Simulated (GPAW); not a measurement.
The system is Zn.

```
Zn
1.0
    -1.56904    1.56904    1.56904
     1.56904   -1.56904    1.56904
     1.56904    1.56904   -1.56904
Zn
1
Cartesian
  0.0000 0.0000 0.0000
```

This isn't the form of Zn at room conditions, which is hcp.

| Item | Value |
| --- | --- |
| Program | GPAW 26.7.0 |
| Task | relaxation of cell and atoms |
| Functional | PBEsol |
| Dispersion | D3(BJ) |
| Potentials or basis | PAW data sets generated in the run's folder for this functional |
| Cutoff | 600 eV |
| Basis | pw |
| k mesh | 12 × 12 × 12 |
| Occupations | fermi-dirac, width 0.05 eV |
| Spin | no spin polarisation |

At the start: pressure -9.2 GPa; volume 15.45 Å³/atom.

Task: Where does the relaxation end?

Result: Over 5 steps the energy falls by 64.1 meV/atom and the volume is 13.54 Å³/atom (-12.4 %); space group Im-3m (No. 229, to 0.05 Å).

The path:
| step | energy change (eV) | largest force (eV/Å) | pressure (GPa) | volume (Å³) |
| --- | --- | --- | --- | --- |
| 1 | 0.0000 | 0.0000 | -9.17 | 15.45 |
| 2 | -0.0295 | 0.0000 | -7.33 | 14.88 |
| 3 | -0.0593 | 0.0000 | 3.50 | 13.11 |
| 4 | -0.0640 | 0.0000 | -0.54 | 13.61 |
| 5 | -0.0641 | 0.0000 | -0.02 | 13.54 |

Final structure:
```cif
data_structure
_symmetry_space_group_name_H-M 'P 1'
_symmetry_Int_Tables_number 1
_cell_length_a 2.6006
_cell_length_b 2.6006
_cell_length_c 2.6006
_cell_angle_alpha 109.471
_cell_angle_beta 109.471
_cell_angle_gamma 109.471
_cell_volume 13.54
loop_
_atom_site_label
_atom_site_type_symbol
_atom_site_fract_x
_atom_site_fract_y
_atom_site_fract_z
_atom_site_occupancy
Zn1 Zn 0.00000 0.00000 0.00000 1
```

Caveat: the real-space grid changes only in steps as the cell moves; pairwise dispersion overbinds metals, which lowers pressure and volume.

Time and hardware: the PBEsol+D3(BJ) cell relaxation behind this took 34 s of wall time on one thread of Arm Neoverse V2. The host was shared with other jobs, which can slow a run.
